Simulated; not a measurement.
**Relaxing Mo3Se4**

All numbers below come from DFT PBE, scalar-relativistic, plane waves, PAW. Cutoff 420 eV, Γ-centred k mesh, Gaussian smearing, no spin polarisation in the final step.

The start is a database structure of Mo3Se4, space group R-3 (No. 148).

```
Mo Se
1.0
     4.77250    2.75540    3.73667
    -4.77250    2.75540    3.73667
     0.00000   -5.51081    3.73667
Mo Se
6 8
Direct
  0.22300 0.41290 0.54610
  0.54610 0.22300 0.41290
  0.41290 0.54610 0.22300
  0.77700 0.58710 0.45390
  0.45390 0.77700 0.58710
  0.58710 0.45390 0.77700
  0.37920 0.12740 0.74470
  0.74470 0.37920 0.12740
  0.12740 0.74470 0.37920
  0.62080 0.87260 0.25530
  0.25530 0.62080 0.87260
  0.87260 0.25530 0.62080
  0.21370 0.21370 0.21370
  0.78630 0.78630 0.78630
```

Steps on the 6×6×6 mesh (14 atoms). 6 of 8 steps are shown, and the free energy counts from the last. Trial steps that were taken back and renewals of the plane-wave basis can be among the rows.

| step | ΔF (meV/atom) | V (Å³/atom) | P (GPa) | largest force component (eV/Å) |
| --- | --- | --- | --- | --- |
| 1 | 6.7 | 21.06 | 2.50 | 0.130 |
| 2 | 6.2 | 22.67 | -2.04 | 0.431 |
| 3 | 1.0 | 21.99 | -0.24 | 0.171 |
| 4 | 0.8 | 21.99 | -0.31 | 0.100 |
| 5 | 0.2 | 22.13 | 0.06 | 0.031 |
| 8 | 0.0 | 22.10 | -0.01 | 0.003 |

A final relaxation ran on a 6×6×6 mesh. The relaxed crystal, R-3 (No. 148):

```cif
data_structure
_symmetry_space_group_name_H-M 'R-3:H'
_symmetry_Int_Tables_number 148
_cell_length_a 9.6915
_cell_length_b 9.6915
_cell_length_c 11.4104
_cell_angle_alpha 90.000
_cell_angle_beta 90.000
_cell_angle_gamma 120.000
_cell_volume 928.14
loop_
_atom_site_label
_atom_site_type_symbol
_atom_site_symmetry_multiplicity
_atom_site_Wyckoff_symbol
_atom_site_fract_x
_atom_site_fract_y
_atom_site_fract_z
_atom_site_occupancy
Mo1 Mo 18 f 0.83273 0.84952 0.39761 1
Se1 Se 18 f 0.96714 0.67578 0.41764 1
Se2 Se 6 c 0.00000 0.00000 0.21991 1
```

| Property | Result |
| --- | --- |
| Volume per atom | 22.10 Å³ |
| Density | 6.48 g/cm³ |
| Energy over the elements | -0.53 eV/atom |
| Gap on the 6×6×6 mesh | 0 eV (a metal) |

Formation energies are uncorrected and refer to the elements' standard structures at the same level.

The final run used a 6×6×6 mesh on its 14-atom cell and 0.10 eV smearing. For metals, differences of a few meV/atom aren't resolved.

Symmetry constrained the relaxation, so the result can be a saddle point.

Cost: 2 runs of about 16 core-minutes in all, on Arm Neoverse V2 (shared hosts).